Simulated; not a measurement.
All numbers below come from an electronic-structure code, DFT PBE, scalar-relativistic, plane waves, PAW, and for the lanthanide a 4f-in-core norm-conserving potential. Settings: cutoff 690 eV, Γ-centred meshes spaced at most about 0.3 Å⁻¹, and about 0.25 Å⁻¹ or finer for metals (2π included), Gaussian smearing. No spin polarisation.

Temperature and zero-point effects are left out.

Compare these two cells of HoTe₃, each relaxed at this level.

A.

```
Ho Te
1.0
     2.16343  -13.35432    0.00000
     2.16343   13.35432    0.00000
     0.00000    0.00000    4.33104
Ho Te
2 6
Direct
  0.82683 0.17317 0.25000
  0.17317 0.82683 0.75000
  0.70780 0.29220 0.25000
  0.29220 0.70780 0.75000
  0.57988 0.42012 0.75000
  0.42012 0.57988 0.25000
  0.92009 0.07991 0.75000
  0.07991 0.92009 0.25000
```

B.

```
Ho Te
1.0
    -3.18727    3.18727    3.18727
     3.18727   -3.18727    3.18727
     3.18727    3.18727   -3.18727
Ho Te
1 3
Cartesian
  0.0000 0.0000 0.0000
  3.1873 0.0000 0.0000
  0.0000 3.1873 0.0000
  0.0000 0.0000 3.1873
```

Question: Which is lower in energy, and by how much?

Answer: A is lower, by 0.37 eV/atom. A has space group Cmcm (No. 63), 31.3 Å³/atom and no gap on its mesh; B has space group Im-3m (No. 229), 32.4 Å³/atom and no gap. Counting Te atoms around Ho (those within 1.25 times the shortest such distance or 1.15 times the sum of covalent radii, 1.27 where that leaves under three), A has Ho 9 and B has Ho 6. Origin: A, reached from a measured cell (COD); B, invented.

No dispersion correction is applied, so the spacing and binding between layers, chains or molecules are poorly described (Cmcm), and this can change margins and order among such cells. These runs have no spin–orbit coupling, which can matter for Te. In Im-3m an odd number of valence electrons (the lanthanide is held trivalent, its 4f shell in the core) allows no gap without spin; another valence of the lanthanide, a larger cell or a magnetic state could open one. Cells relaxed within their symmetry can be saddle points.

The lanthanide is trivalent by construction, without f bands, f moments or other valences.
